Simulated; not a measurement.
# MgSe: energy and pressure over a range of volumes

How stiff is MgSe, and at what volume does the pressure vanish? The cell is scaled evenly, atoms carried along, and solved with LAPW, PAW and all-electron datasets made for the crystal.

Program: an electronic-structure code. Level of theory: DFT PBE, scalar-relativistic. These are calculated values, not measurements.

**1. The structure to begin with**

Symmetry: P6_3mc, No. 186, hexagonal system. Conventional cell: a = 4.221 Å, b = 4.221 Å, c = 6.817 Å, α = 90.00°, β = 90.00°, γ = 120.00°. Mg (site symmetry 3m) is surrounded by 4 Se at 2.57 to 2.58 Å. Around Se (site symmetry 3m) lie 4 Mg at 2.57 to 2.58 Å.

Coordinates:

```cif
data_structure
_symmetry_space_group_name_H-M 'P6_3mc'
_symmetry_Int_Tables_number 186
_cell_length_a 4.2215
_cell_length_b 4.2215
_cell_length_c 6.8167
_cell_angle_alpha 90.000
_cell_angle_beta 90.000
_cell_angle_gamma 120.000
_cell_volume 105.20
loop_
_atom_site_label
_atom_site_type_symbol
_atom_site_symmetry_multiplicity
_atom_site_Wyckoff_symbol
_atom_site_fract_x
_atom_site_fract_y
_atom_site_fract_z
_atom_site_occupancy
Mg1 Mg 2 b 0.66667 0.33333 0.49831 1
Se1 Se 2 b 0.66667 0.33333 0.87669 1
```

The file gives the conventional cell by its symmetry; the runs use the cell typed in the input.

Atoms are numbered in the order of the input: Mg1, Mg2, Se3, Se4.

**2. Volume × 0.96, LAPW**

Input file input.yaml:

```yaml
crystal:
  lattice:
    - [4.1644133652, 0.0, 0.0]
    - [-2.0822066826, 3.6064877661, 0.0]
    - [0.0, 0.0, 6.7245887279]
  atoms:
    - { symbol: Mg, position: [0.6666666667, 0.3333333333, 0.49831224] }
    - { symbol: Mg, position: [0.3333333333, 0.6666666667, 0.99831224] }
    - { symbol: Se, position: [0.6666666667, 0.3333333333, 0.87668776] }
    - { symbol: Se, position: [0.3333333333, 0.6666666667, 0.37668776] }
kpoints:
  mp_grid: { grid: [7, 7, 4] }
  band_path:
    path:
      - [0.0, 0.0, 0.0]
      - [0.5, 0.0, 0.0]
      - [0.3333333333, 0.3333333333, 0.0]
      - [0.0, 0.0, 0.0]
      - [0.0, 0.0, 0.5]
      - [0.5, 0.0, 0.5]
      - [0.3333333333, 0.3333333333, 0.5]
      - [0.0, 0.0, 0.5]
      - [0.5, 0.0, 0.5]
    npoints: 5
scf:
  occupations: { method: fermi_dirac, width: 0.01 }
hamiltonian:
  xc: pbe
  pseudopotentials: { kind: all_electron, lapw: { basis_error: 0.0005 } }
output:
  forces: true
  stress: true
  eigenvalues: true
```

Started as:

```
> dft run input.yaml --threads 1 --pin off --max-ram 6144MiB --backend cpu --events-out ev --progress --plain --runs-dir out
```

The program printed, shortened:

```text
LAPW: plane waves up to 8.182 Å⁻¹, error target 5.0e-4 eV per atom; small_component_spin mean_spin; Mg in spheres of 1.203 Å, 10 of its electrons in bands, Dirac shells []; Se in spheres of 1.336 Å, 24 of its electrons in bands, Dirac shells []
[...]
Pseudopotentials: kind: all_electron
Pseudopotential: Mg, LAPW, valence charge 10, Koelling and Harmon's equation, gaussian nucleus
Pseudopotential: Se, LAPW, valence charge 24, Koelling and Harmon's equation, gaussian nucleus
Functional definition: PBE
[...]
Crystal: 4 atoms, lattice volume = 100.996 Å³
Basis set: ecut = 255.0338990648984 eV, 941 PW (Γ), exchange–correlation at level 2
[...]
NSCF: frozen V_eff on 41 k-points
SCF converged after 8 iterations
Free energy (F): -143159.075337 eV
[...]
E sigma→0 (E₀):  -143159.075337 eV
Fermi energy:    6.200915 eV
[...]
--- Forces (eV/Å), atoms counted from 1 ---
  atom   1  Mg    -0.00000000     0.00000000    -0.01542248
  atom   2  Mg    -0.00000000    -0.00000000    -0.01542248
  atom   3  Se    -0.00000000     0.00000000     0.01534783
  atom   4  Se    -0.00000000    -0.00000000     0.01534783
[...]
--- Stress (GPa, compression-positive) ---
        3.341718       0.000000       0.000000
        0.000000       3.341718       0.000000
        0.000000       0.000000       3.274742
  P = ⅓ Tr σ = 3.3194 GPa (33.194 kbar)
--- Band table (eV; the first three rows and the last of 24) ---
[...]
```

It took 37 s on 1 thread of Intel Xeon Platinum 8488C (Sapphire Rapids), shared host; peak memory 0.41 GiB.

In short: pressure 3.32 GPa; gap 2.84 eV, direct at Γ; largest force 0.015 eV/Å.

**3. Volume × 0.96, PAW**

Input file input.yaml:

```yaml
crystal:
  lattice:
    - [4.1644133652, 0.0, 0.0]
    - [-2.0822066826, 3.6064877661, 0.0]
    - [0.0, 0.0, 6.7245887279]
  atoms:
    - { symbol: Mg, position: [0.6666666667, 0.3333333333, 0.49831224] }
    - { symbol: Mg, position: [0.3333333333, 0.6666666667, 0.99831224] }
    - { symbol: Se, position: [0.6666666667, 0.3333333333, 0.87668776] }
    - { symbol: Se, position: [0.3333333333, 0.6666666667, 0.37668776] }
kpoints:
  mp_grid: { grid: [7, 7, 4] }
scf:
  occupations: { method: fermi_dirac, width: 0.01 }
hamiltonian:
  xc: pbe
  pseudopotentials: { kind: paw }
output:
  forces: true
  stress: true
  eigenvalues: true
  efg: { contact_densities: true }
```

Started as:

```
> dft run input.yaml --threads 1 --pin off --max-ram 6144MiB --backend cpu --events-out ev --progress --plain --runs-dir out
```

The program printed:

```text
Engine: dft
Pseudopotentials: kind: paw
Pseudopotential: Mg, paw, valence charge 10, recommended cutoff 420 eV (normal)
Pseudopotential: Se, paw, valence charge 16, recommended cutoff 420 eV (normal)
Functional definition: PBE
  parameter kappa = 0.804
  parameter beta = 0.06672455060314922
  exchange = pbe_x(kappa = kappa, mu = beta*pi^2/3)
  correlation = pbe_c(beta = beta)
Crystal: 4 atoms, lattice volume = 100.996 Å³
Basis set: ecut = 420 eV, 1985 PW (Γ), exchange–correlation on 60×60×90 points (8 copies of the dense FFT grid, shifted against one another)
Bands: 32, of which v1, the nominal top of the filled ones, is band 26 counted from 1 (25 counted from 0)
Symmetry: 12 space group operations
Space group: P63mc (ITA 186), of the structure as read, at distance tolerance 4.7e-5 Å
k-points: 24 of 196 (time reversal used)
Non-local potential: Mg, projectors of the file, l = 0: 3, l = 1: 2, l = 2: 1
Non-local potential: Se, projectors of the file, l = 0: 2, l = 1: 2, l = 2: 3, l = 3: 1
PAW form: soft (Blöchl's): semilocal exchange-correlation on the pseudo side does not see the compensation charge
PAW one-centre angular grid: Mg, 110 points (default); XC on 64 Gauss nodes
PAW one-centre angular grid: Se, 590 points (default); XC on 64 Gauss nodes
Initial density: superposition of atomic densities (neutral atoms: chi_scale 0, normalization atom), corrected by the library's trained network
Initial wavefunctions: pseudopotential atomic-orbital guess
Functional: x = pbe(κ = 0.804, μ = 0.2195149727645171), c = pbe(β = 0.06672455060314922)
SCF iter   1: F=—  HF=-14790.740349 eV  |F-HF|=—  |Δ(HF+E_count)|=         —  Δρ=5.22e-4  dr2=3.46e-4  ethr=1.77e-3  ⟨swp⟩=6.8  Hψ=3442  notcnv=0
preconditioner: auto → Resta (q_TF=auto, 2.443 Å⁻¹)  ε∞=3.1  [insulator: Δε(μ)=2.842 eV  Ē_g=10.200 eV  σ=0.010 eV  W_gap=1.00  n_scr=22 (ndim 8)  ℏωp=14.8 eV  f_vac=0.106  D(μ)=0.00/eV (n_scr^D=0)  ε∞_Penn≈3.1]
SCF iter   2: F=—  HF=-14790.739465 eV  |F-HF|=—  |Δ(HF+E_count)|=   8.84e-4  Δρ=3.18e-4  dr2=1.40e-4  ethr=6.66e-7  ⟨swp⟩=2.6  Hψ=1719  notcnv=0  defer=42
SCF iter   3: F=—  HF=-14790.739435 eV  |F-HF|=—  |Δ(HF+E_count)|=   3.01e-5  Δρ=1.41e-4  dr2=1.91e-5  ethr=2.68e-7  ⟨swp⟩=2.4  Hψ=1400  notcnv=0  defer=18
automatic band count: iteration 3 solves 31 bands in place of 32: the levels show a gap, and the empty bands left out lie too high to hold charge; the band table lists the bands solved (type scf.n_extra_bands for more)
SCF iter   4: F=—  HF=-14790.739463 eV  |F-HF|=—  |Δ(HF+E_count)|=   2.82e-5  Δρ=5.47e-5  dr2=2.49e-6  ethr=3.67e-8  ⟨swp⟩=2.0  Hψ=1305  notcnv=0  defer=18
SCF iter   5: F=—  HF=-14790.739467 eV  |F-HF|=—  |Δ(HF+E_count)|=   3.17e-6  Δρ=2.26e-5  dr2=4.83e-7  ethr=4.79e-9  ⟨swp⟩=2.0  Hψ=1062  notcnv=0  defer=18
SCF iter   6: F=-14790.739467 eV  HF=-14790.739467 eV  |F-HF|=1.32e-8  |Δ(HF+E_count)|=   1.51e-7  Δρ=3.44e-6  dr2=1.10e-8  ethr=1.92e-10  ⟨swp⟩=7.6  Hψ=3346  notcnv=0
SCF 1 converged in 6 iterations: F = -14790.739467 eV  dr2 = 1.10e-8
SCF converged after 6 iterations
Free energy (F): -14790.739467 eV
Harris-Foulkes:  -14790.739467 eV  (|F-HF|=1.32e-8)
Internal energy: -14790.739467 eV  (E = F + TS)
E sigma→0 (E₀):  -14790.739467 eV
Fermi energy:    6.036383 eV
--- Per-component energies (eV) ---
  E_band       = -1525.595948
  E_kinetic    = 393.381966
  E_local      = -8728.817015  (includes V_loc(G=0)·N_el)
  E_nonlocal   = -1002.799432
  E_hartree    = 3851.084413
  E_xc         = -269.118296
  E_vxc        = -274.722729  (∫ρ·V_xc dr)
  E_paw        = -4405.784639  (= ΣΔE_a)
  E_vpaw       = 385.190468  (= ΣTr[D̂ρ^β])
  E_aug_tail   = -0.001204  (compensation charges beyond the density's cutoff)
  E_ewald      = -4628.685260
  E_smearing   = -0.000000  (= −TS)
  E_closure    = 0.000000  (closes the sum)
  Σ components = -14790.739467   (vs F -14790.739467, Δ=0.00e0)
--- Forces (eV/Å), atoms counted from 1 ---
  atom   1  Mg    -0.00000000     0.00000000    -0.01555621
  atom   2  Mg     0.00000000    -0.00000000    -0.01555621
  atom   3  Se     0.00000000     0.00000000     0.01551121
  atom   4  Se    -0.00000000    -0.00000000     0.01551121
  max |Σ_I F_I| component: 9.00e-5 eV/Å
--- Stress (GPa, compression-positive) ---
        3.338908       0.000000      -0.000000
        0.000000       3.338908      -0.000000
       -0.000000      -0.000000       3.270833
  P = ⅓ Tr σ = 3.3162 GPa (33.162 kbar)
--- PAW observables at the nuclei: V_zz in 10²¹ V/m², potentials from the cell's mean, atoms counted from 1 ---
  atom   1  Mg V_zz =    +0.084485   η = 0.0000   by run symmetry: allowed
            electrostatic potential = -1099.604135 V   contact ρ = 7798.409788 e/Å³
  atom   2  Mg V_zz =    +0.084485   η = 0.0000   by run symmetry: allowed
            electrostatic potential = -1099.604135 V   contact ρ = 7798.409788 e/Å³
  atom   3  Se V_zz =    -0.058416   η = 0.0000   by run symmetry: allowed
            electrostatic potential = -4707.629234 V   contact ρ = 262866.675629 e/Å³
  atom   4  Se V_zz =    -0.058416   η = 0.0000   by run symmetry: allowed
            electrostatic potential = -4707.629234 V   contact ρ = 262866.675629 e/Å³
--- Band table (eV; the first three rows and the last of 24) ---
  k-point 0: bands = ["-69.7281", "-69.7281", "-40.9601", "-40.9601", "-40.9600", "-40.9600", "-40.9599", "-40.9595", "-40.9550", "-40.9550", "-40.9549", "-40.9549", "-36.4855", "-36.4833", "-36.4821", "-36.4821", "-36.4817", "-36.4817", "-7.1969", "-6.5571", "1.2186", "4.0923", "4.0923", "4.5490", "4.5490", "4.6129", "7.4598", "8.6683", "11.5104", "11.5104", "12.0876"]
  k-point 1: bands = ["-69.7281", "-69.7281", "-40.9601", "-40.9601", "-40.9600", "-40.9600", "-40.9599", "-40.9595", "-40.9549", "-40.9549", "-40.9549", "-40.9549", "-36.4852", "-36.4836", "-36.4820", "-36.4820", "-36.4818", "-36.4818", "-7.1140", "-6.6636", "1.5741", "3.7990", "4.1547", "4.1547", "4.4773", "4.4773", "8.2394", "8.8144", "11.4934", "11.4934", "11.7172"]
  k-point 2: bands = ["-69.7281", "-69.7281", "-40.9601", "-40.9601", "-40.9601", "-40.9601", "-40.9597", "-40.9597", "-40.9549", "-40.9549", "-40.9549", "-40.9549", "-36.4844", "-36.4844", "-36.4819", "-36.4819", "-36.4819", "-36.4819", "-6.9005", "-6.9005", "2.5299", "2.5299", "4.3114", "4.3114", "4.3114", "4.3114", "8.9678", "8.9678", "11.6942", "11.6942", "11.6942"]
  k-point 23: bands = ["-69.7280", "-69.7280", "-40.9599", "-40.9599", "-40.9597", "-40.9597", "-40.9596", "-40.9596", "-40.9549", "-40.9549", "-40.9549", "-40.9549", "-36.4846", "-36.4846", "-36.4830", "-36.4830", "-36.4827", "-36.4827", "-6.4442", "-6.4442", "1.6188", "1.6188", "2.7056", "2.7056", "4.0037", "4.0037", "9.6270", "9.6270", "10.8248", "10.8248", "12.3914"]
```

Wall time 5.6 s (1 thread of Intel Xeon Platinum 8488C (Sapphire Rapids), shared host); peak memory 0.42 GiB.

This run gives: pressure 3.32 GPa; gap on the k mesh 2.85 eV; largest force 0.016 eV/Å; Vzz Mg1 0.08 (η = 0.00), Se3 -0.06 (η = 0.00) (10²¹ V/m²).

**4. Volume × 0.96, crystal datasets**

Changes to input.yaml since step 3:

```diff
@@ -16,3 +16,3 @@
   xc: pbe
-  pseudopotentials: { kind: paw }
+  pseudopotentials: { kind: all_electron, datasets: crystal }
 output:
```

Started as:

```
> dft run input.yaml --threads 1 --pin off --max-ram 6144MiB --backend cpu --events-out ev --progress --plain --runs-dir out
```

The program printed:

```text
hamiltonian.pseudopotentials.datasets: crystal makes datasets for this crystal and solves the spheres of its atoms anew in each pass: cutoff 160.0 eV, the density's 800.0 eV; for an error of 0.50 meV an atom under PBE, 2.0 meV for the cell; an energy difference from a run of another recipe may be off by several times the error for the cell, under r2SCAN by more, where some 0.1 meV an atom stays at smaller errors; Mg in spheres of 1.185 Å, 2 of its electrons in bands, 8 on its site; Se in spheres of 1.349 Å, 6 of its electrons in bands, 10 on its site; only band paths and densities of states list, in semicore columns, the levels of the semicore shells that are solved separately: 2s of Mg, 2p of Mg, 3d of Se
Engine: dft
Pseudopotentials: kind: all_electron
Pseudopotential: Mg, paw, valence charge 10, recommended cutoff 160 eV (normal), Koelling and Harmon's equation, gaussian nucleus
Pseudopotential: Se, paw, valence charge 16, recommended cutoff 160 eV (normal), Koelling and Harmon's equation, gaussian nucleus
Functional definition: PBE
  parameter kappa = 0.804
  parameter beta = 0.06672455060314922
  exchange = pbe_x(kappa = kappa, mu = beta*pi^2/3)
  correlation = pbe_c(beta = beta)
Crystal: 4 atoms, lattice volume = 100.996 Å³
Basis set: ecut = 160 eV, 463 PW (Γ), exchange–correlation on 40×40×64 points (8 copies of the dense FFT grid, shifted against one another)
Bands: 12, of which v1, the nominal top of the filled ones, is band 8 counted from 1 (7 counted from 0)
Symmetry: 12 space group operations
Space group: P63mc (ITA 186), of the structure as read, at distance tolerance 4.7e-5 Å
k-points: 24 of 196 (time reversal used)
Non-local potential: Mg, projectors of the file, l = 0: 1, l = 1: 1
Non-local potential: Se, projectors of the file, l = 0: 2, l = 1: 1
PAW form: soft (Blöchl's): semilocal exchange-correlation on the pseudo side does not see the compensation charge
PAW one-centre angular grid: Mg, 110 points (default); XC on its mesh's 1965 points in the sphere
PAW one-centre angular grid: Se, 110 points (default); XC on its mesh's 1897 points in the sphere
Initial density: superposition of atomic densities (neutral atoms: chi_scale 0, normalization atom)
Initial wavefunctions: pseudopotential atomic-orbital guess
Functional: x = pbe(κ = 0.804, μ = 0.2195149727645171), c = pbe(β = 0.06672455060314922)
iter 1 solved again at ethr=1.47e-2 eV; its pass at ethr=1.00e-1 eV (dr2=2.35e0 eV) is discarded
SCF iter   1: F=—  HF=-143159.635153 eV  |F-HF|=—  |Δ(HF+E_count)|=         —  Δρ=3.42e-2  dr2=2.34e0  ethr=1.47e-2  ⟨swp⟩=2.6  Hψ=1833  notcnv=0
preconditioner: auto → Resta (q_TF=auto, 2.007 Å⁻¹)  ε∞=3.2  [insulator: Δε(μ)=3.279 eV  Ē_g=10.006 eV  σ=0.010 eV  W_gap=1.00  n_scr=22 (ndim 8)  ℏωp=14.8 eV  f_vac=0.000  D(μ)=0.00/eV (n_scr^D=0)  ε∞_Penn≈3.2]
SCF iter   2: F=—  HF=-143159.111324 eV  |F-HF|=—  |Δ(HF+E_count)|=   5.24e-1  Δρ=1.65e-2  dr2=4.49e-1  ethr=1.46e-2  ⟨swp⟩=2.0  Hψ=576  notcnv=0
iter 3 solved again at ethr=1.21e-4 eV; its pass at ethr=2.81e-3 eV (dr2=1.93e-2 eV) is discarded
SCF iter   3: F=—  HF=-143159.062889 eV  |F-HF|=—  |Δ(HF+E_count)|=   4.84e-2  Δρ=4.61e-3  dr2=1.94e-2  ethr=1.21e-4  ⟨swp⟩=3.4  Hψ=1555  notcnv=0  defer=5
SCF iter   4: F=—  HF=-143159.073209 eV  |F-HF|=—  |Δ(HF+E_count)|=   1.03e-2  Δρ=5.69e-4  dr2=4.57e-4  ethr=1.21e-4  ⟨swp⟩=3.2  Hψ=678  notcnv=0  defer=6
SCF iter   5: F=—  HF=-143159.075762 eV  |F-HF|=—  |Δ(HF+E_count)|=   2.55e-3  Δρ=2.44e-4  dr2=6.94e-5  ethr=2.86e-6  ⟨swp⟩=3.9  Hψ=994  notcnv=0  defer=8
SCF iter   6: F=—  HF=-143159.075818 eV  |F-HF|=—  |Δ(HF+E_count)|=   5.60e-5  Δρ=8.82e-5  dr2=1.29e-5  ethr=4.34e-7  ⟨swp⟩=3.3  Hψ=651  notcnv=0  defer=5
SCF iter   7: F=—  HF=-143159.075854 eV  |F-HF|=—  |Δ(HF+E_count)|=   3.63e-5  Δρ=1.39e-5  dr2=2.63e-7  ethr=8.05e-8  ⟨swp⟩=3.2  Hψ=720  notcnv=0  defer=6
SCF iter   8: F=-143159.075855 eV  HF=-143159.075855 eV  |F-HF|=1.05e-8  |Δ(HF+E_count)|=   7.21e-7  Δρ=2.92e-6  dr2=1.10e-8  ethr=1.64e-9  ⟨swp⟩=3.2  Hψ=641  notcnv=0  defer=5
SCF 1 converged in 8 iterations: F = -143159.075838 eV  dr2 = 1.10e-8
  Residual-converged pass: ⟨swp⟩=3.2  Hψ=648  notcnv=0  max |occ|·‖R‖ = 6.6e-6 eV (tolerance 6.7e-6 eV)  dr2=1.11e-8  dr2_onsite=1.67e-8  max |Δocc| = 0.0e0
SCF converged after 8 iterations
Free energy (F): -143159.075838 eV
Harris-Foulkes:  -143159.075838 eV  (|F-HF|=1.05e-8)
Internal energy: -143159.075838 eV  (E = F + TS)
E sigma→0 (E₀):  -143159.075838 eV
Past the cutoff: the bands carry plane waves up to 1.75 times it, of which those up to 1.5 times it add -0.000210 eV an atom, each by itself; the spheres take 0.000230 eV an atom off the energy for waves past 1.75 times it
By the cutoff:   a pressure is off by up to 0.006 GPa (1.2 times the spheres' own share and the shells' term, over an atom's volume, and 0.004 GPa: a bound that held against runs at twice the plane waves)
Past the cutoffs: a stress includes 0.0038 GPa for waves and charges beyond them, in addition to the slope of what the spheres take
In the spheres:  the bands' charges fall short by 3.8e-7 e at most (sound up to 1e-3), those of shells solved beside the bands by 2.5e-7 e (sound up to 5e-4)
Fermi energy:    6.200871 eV
--- Per-component energies (eV) ---
  The terms above E_closure are by the made datasets' own strengths, without shells solved beside the bands.
--- Forces (eV/Å), atoms counted from 1 ---
  atom   1  Mg     0.00000000     0.00000000    -0.01533227
  atom   2  Mg     0.00000000    -0.00000000    -0.01533227
  atom   3  Se     0.00000000     0.00000000     0.01531849
  atom   4  Se    -0.00000000    -0.00000000     0.01531849
  max |Σ_I F_I| component: 2.76e-5 eV/Å
--- Stress (GPa, compression-positive) ---
        3.338613       0.000000      -0.000000
       -0.000000       3.338613       0.000000
       -0.000000       0.000000       3.271792
  P = ⅓ Tr σ = 3.3163 GPa (33.163 kbar)
  It holds what live shells' own plane waves past their cutoff add
--- PAW observables at the nuclei: V_zz in 10²¹ V/m², potentials from the cell's mean, atoms counted from 1 ---
  atom   1  Mg V_zz =    +0.090086   η = 0.0000   by run symmetry: allowed
            electrostatic potential = -1099.575061 V   contact ρ = 7802.795794 e/Å³
  atom   2  Mg V_zz =    +0.090086   η = 0.0000   by run symmetry: allowed
            electrostatic potential = -1099.575061 V   contact ρ = 7802.795794 e/Å³
  atom   3  Se V_zz =    -0.067460   η = 0.0000   by run symmetry: allowed
            electrostatic potential = -4707.581462 V   contact ρ = 262937.157205 e/Å³
  atom   4  Se V_zz =    -0.067460   η = 0.0000   by run symmetry: allowed
            electrostatic potential = -4707.581462 V   contact ρ = 262937.157205 e/Å³
--- Band table (eV; the first three rows and the last of 24) ---
  k-point 0: bands = ["-7.0298", "-6.3908", "1.3842", "4.2585", "4.2585", "4.7158", "4.7158", "4.7797", "7.6220", "8.8307"]
  k-point 1: bands = ["-6.9470", "-6.4973", "1.7396", "3.9650", "4.3210", "4.3210", "4.6440", "4.6440", "8.4022", "8.9768"]
  k-point 2: bands = ["-6.7338", "-6.7338", "2.6955", "2.6955", "4.4779", "4.4779", "4.4779", "4.4779", "9.1303", "9.1303"]
  k-point 23: bands = ["-6.2781", "-6.2781", "1.7840", "1.7840", "2.8716", "2.8716", "4.1698", "4.1698", "9.7913", "9.7913"]
```

Wall time 8.5 s (1 thread of Intel Xeon Platinum 8488C (Sapphire Rapids), shared host); peak memory 0.53 GiB.

In short: pressure 3.32 GPa; gap on the k mesh 2.84 eV; largest force 0.015 eV/Å; Vzz Mg1 0.09 (η = 0.00), Se3 -0.07 (η = 0.00) (10²¹ V/m²).

**5. Volume × 0.99, LAPW**

Input file input.yaml:

```yaml
crystal:
  lattice:
    - [4.2073484884, 0.0, 0.0]
    - [-2.1036742442, 3.6436706736, 0.0]
    - [0.0, 0.0, 6.7939192723]
  atoms:
    - { symbol: Mg, position: [0.6666666667, 0.3333333333, 0.49831224] }
    - { symbol: Mg, position: [0.3333333333, 0.6666666667, 0.99831224] }
    - { symbol: Se, position: [0.6666666667, 0.3333333333, 0.87668776] }
    - { symbol: Se, position: [0.3333333333, 0.6666666667, 0.37668776] }
kpoints:
  mp_grid: { grid: [7, 7, 4] }
  band_path:
    path:
      - [0.0, 0.0, 0.0]
      - [0.5, 0.0, 0.0]
      - [0.3333333333, 0.3333333333, 0.0]
      - [0.0, 0.0, 0.0]
      - [0.0, 0.0, 0.5]
      - [0.5, 0.0, 0.5]
      - [0.3333333333, 0.3333333333, 0.5]
      - [0.0, 0.0, 0.5]
      - [0.5, 0.0, 0.5]
    npoints: 5
scf:
  occupations: { method: fermi_dirac, width: 0.01 }
hamiltonian:
  xc: pbe
  pseudopotentials: { kind: all_electron, lapw: { basis_error: 0.0005 } }
output:
  forces: true
  stress: true
  eigenvalues: true
```

Started as:

```
> dft run input.yaml --threads 1 --pin off --max-ram 6144MiB --backend cpu --events-out ev --progress --plain --runs-dir out
```

The program printed, shortened:

```text
LAPW: plane waves up to 8.069 Å⁻¹, error target 5.0e-4 eV per atom; small_component_spin mean_spin; Mg in spheres of 1.217 Å, 10 of its electrons in bands, Dirac shells []; Se in spheres of 1.349 Å, 24 of its electrons in bands, Dirac shells []
[...]
Pseudopotentials: kind: all_electron
Pseudopotential: Mg, LAPW, valence charge 10, Koelling and Harmon's equation, gaussian nucleus
[...]
  atom   1  Mg     0.00000000     0.00000000    -0.01187528
  atom   2  Mg    -0.00000000    -0.00000000    -0.01187528
  atom   3  Se     0.00000000     0.00000000     0.01179820
  atom   4  Se     0.00000000    -0.00000000     0.01179820
[...]
--- Stress (GPa, compression-positive) ---
        1.649036       0.000000       0.000000
        0.000000       1.649036       0.000000
        0.000000       0.000000       1.610907
  P = ⅓ Tr σ = 1.6363 GPa (16.363 kbar)
--- Band table (eV; the first three rows and the last of 24) ---
[...]
```

Wall time 37 s (1 thread of Intel Xeon Platinum 8488C (Sapphire Rapids), shared host); peak memory 0.42 GiB.

Read from it: pressure 1.64 GPa; gap 2.71 eV, direct at Γ; largest force 0.012 eV/Å.

(Part 1 of 3 ends here.)
